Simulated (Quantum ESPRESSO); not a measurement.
ZrO2:

```xyz
6
Lattice="3.5961 0.0000 0.0000 0.0000 3.5961 0.0000 0.0000 0.0000 5.1770" Properties=species:S:1:pos:R:3 pbc="T T T"
Zr    3.5577    3.5870    0.0307
Zr    1.7596    1.7890    2.6192
O     3.5577    1.7890    1.0816
O     3.5577    1.7890    3.6701
O     1.9901    0.0453    1.3840
O     1.7596    3.5870    4.1568
```

* Program: Quantum ESPRESSO 7.5
* Task: relaxation of the atoms
* Functional: PBEsol
* Dispersion: D3
* Potentials or basis: GBRV 1.5 LDA
* Cutoff: 707 eV
* Density cutoff: 5633 eV
* k mesh: 3 × 3 × 2
* Occupations: methfessel-paxton, width 0.2 eV
* Spin: no spin polarisation

At the start: volume 11.16 Å³/atom.

Problem. Where does the relaxation end?

Solution. Over 11 steps the energy falls by 84.2 meV/atom; space group P4_2/nmc (No. 137, to 0.05 Å).

Step by step:
```csv
step,energy change (eV),largest force (eV/Å)
1,0.0000,3.7692
2,-0.4417,0.9112
3,-0.4843,0.4173
4,-0.4944,0.3250
5,-0.5022,0.1685
6,-0.5037,0.1131
7,-0.5044,0.0465
8,-0.5046,0.0211
9,-0.5048,0.0416
10,-0.5053,0.0292
11,-0.5054,0.0097
```

Final structure:
```
Zr O
1.0
     3.59610    0.00000    0.00000
     0.00000    3.59610    0.00000
     0.00000    0.00000    5.17700
Zr O
2 4
Direct
  0.99998 0.00009 0.99999
  0.50000 0.49986 0.49998
  0.00006 0.49998 0.19905
  0.99987 0.50001 0.69904
  0.49999 0.99994 0.30095
  0.50010 0.00012 0.80098
```

Caveat: the k mesh is coarse (spacing up to 0.61 Å⁻¹), so the values aren't converged; the potentials were made for another functional, which shifts forces and pressure; this smearing can shift energies of a crystal with a gap.

The PBEsol+D3 relaxation behind this (6 atoms in its input) took 3.8 min of wall time on one thread of AMD EPYC 9R45 (Zen 5). The host was shared with other jobs, which can slow a run.
